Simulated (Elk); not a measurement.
Runs of Elk 11.2.3 (patched build) on BaTiO3. The structure is cubic, space group Pm-3m (No. 221). The conventional cell has a = 4.006 Å, b = 4.006 Å, c = 4.006 Å, α = 90.00°, β = 90.00°, γ = 90.00°. Ba (site symmetry m-3m) has 12 O at 2.83 Å as nearest neighbours. Ti (site symmetry m-3m) is surrounded by 6 O at 2.00 Å. Around O (site symmetry 4/mmm) lie 2 Ti at 2.00 Å. 

| task | level | potentials or basis | band path | tasks | muffin-tin radii | gmaxvr | lmaxapw | rgkmax | gap on the mesh (eV) |
| --- | --- | --- | --- | --- | --- | --- | --- | --- | --- |
| band structure | LDA | APW+lo | G-X-M-G-R-X | [0, 21] | Ba 2.35, Ti 2.02, O 1.51 bohr | 14 | 9 | 8 | 1.77 |
| band structure | PBEsol | APW+lo | G-X-M-G-R-X | [0, 21] | Ba 2.35, Ti 2.02, O 1.51 bohr | 14 | 9 | 8 | 1.81 |
| single point | PBEsol | APW+lo converged | - | [0, 33, 43, 53] | Ba 2.35, O 1.51, Ti 2.02 bohr | 20 | 10 | 10 | (a) |
| band structure | TB-mBJ | APW+lo | G-X-M-G-R-X | [0, 21] | Ba 2.35, Ti 2.02, O 1.51 bohr | 14 | 9 | 8 | 2.50 |

Alike in all rows: no spin polarisation; cell as given; k mesh 7 × 7 × 7; smearing fermi-dirac 0.05 eV.

Problem. Fill in the values left out.

Solution. (a) 1.82.

Caveats: spin-orbit coupling is left out, which moves the levels of the heavy elements; an odd mesh through Γ misses points on the zone boundary, where band edges often lie (some runs); this is a model potential without an energy functional, so only levels have meaning (some runs).

A k mesh can miss the band edges, and the runs leave out spin-orbit coupling on Ba.

Not every run made on this cell is shown here.

Wall time of the runs with 5 atoms in the input: PBEsol band structure, 29 s; LDA band structure, 29 s; TB-mBJ band structure, 2.3 min; PBEsol single point, 7.7 min. They ran on 8 threads of Arm Neoverse V2 or Intel Xeon at 2.5 GHz (Skylake/Cascade Lake). Launch command: `OMP_NUM_THREADS=8 elk`. The times give a sense of scale, and aren't a controlled comparison. The hosts were shared with other jobs.
